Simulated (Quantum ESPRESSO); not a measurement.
CuCl2 under changes of volume

One of the cells (29.413 Å³/atom); the others are scaled copies at fixed shape and fractional positions:

```
Cu Cl
1.0
     4.52065    0.00000    0.00000
     0.00000    4.52065    0.00000
     0.00000    0.00000    4.31771
Cu Cl
1 2
Direct
  0.00000 0.00000 0.00000
  0.00000 0.50000 0.00000
  0.50000 0.00000 0.00000
```

Measurements of this composition are mostly on another form, of space group No. 12.

```yaml
Program: Quantum ESPRESSO 7.5
Functional: r2SCAN
Potentials_or_basis: SG15 PBE 1.2
Cutoff: 1197 eV
Density_cutoff: 4789 eV
k_mesh: 3 × 3 × 3
Occupations: fermi-dirac, width 0.05 eV
Spin: no spin polarisation
```

| volume (Å³/atom) | energy over the lowest point (meV/atom) | pressure (GPa) |
| --- | --- | --- |
| 27.648 | 5.69 | 1.7 |
| 28.236 | 1.20 | 0.7 |
| 28.824 | 0.00 | -0.1 |
| 29.413 | 1.70 | -0.8 |
| 30.001 | 5.98 | -1.5 |
| 30.589 | 12.54 | -2.1 |
| 31.177 | ? | ? |

**Question.** What does the run at 31.177 Å³/atom give?

**Answer.** Energy over the lowest point 21.13 meV/atom; pressure -2.6 GPa.

Worked out: A Birch-Murnaghan fit of order 3 (a polynomial in V^(-2/3)) to the other rows has its minimum at 28.76 Å³/atom with B0 = V·E''(V) = 39 GPa and B' = 4.9 at fixed shape and positions, which overstates the stiffness. It gives 21.12 meV/atom at 31.177 Å³/atom, against the run's 21.13, and -dE/dV = -2.6 GPa, against -2.6.

Energies are extrapolated to zero smearing.

Caveats: all runs use coarse meshes; the potentials were made for another functional, which shifts forces and pressure; this potential file gives levels or pressures that part from those of other sets; an odd number of electrons without spin polarisation forces a metal; a magnetic or distorted state may lie lower; the run has no spin polarisation.

Cost: 7 timed runs behind this (r2SCAN single point; inputs of 3 atoms) took 63 to 82 s of wall time each (median 69 s), on 2 MPI ranks of Intel Xeon 6975P-C (Granite Rapids). Launch command: `OMP_NUM_THREADS=1 mpirun -n 2 pw.x -nk 2 -in pw.in > pw.out`. The hosts were shared, so the times are rough.
